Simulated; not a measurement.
# Relaxing NiS

Method: DFT PBE, scalar-relativistic, plane waves, PAW. Cutoff 420 eV, Γ-centred k mesh, Gaussian smearing, no spin polarisation in the final step.

A relaxed cell is given with its space group left out.

```
CELL_PARAMETERS angstrom
3.45108 0.00000 0.00000
-1.72554 2.98872 0.00000
0.00000 0.00000 5.18763
ATOMIC_POSITIONS crystal
Ni 0.00000 0.00000 0.50000
Ni 0.00000 0.00000 0.00000
S 0.33333 0.66667 0.75000
S 0.66667 0.33333 0.25000
```

Energies over the elements count from the elements' standard structures at the same level, with no empirical corrections.

What space group does it have?

P6_3/mmc (No. 194). Conventional cell: a = 3.451 Å, c = 5.188 Å. Around Ni lie 6 S at 2.38 Å and 2 Ni at 2.59 Å; around S lie 6 Ni at 2.38 Å.

What is its formation energy per atom?

-0.28 eV/atom.

Is it a metal?

Yes, bands cross the Fermi level on the 18×18×10 mesh.

The final run used a 18×18×10 mesh on its 4-atom cell and 0.10 eV smearing. The k mesh leaves about 4 meV/atom of noise in metals.

Cost: 2 runs of about 1 core-minutes in all, on Arm Neoverse V2 (shared hosts).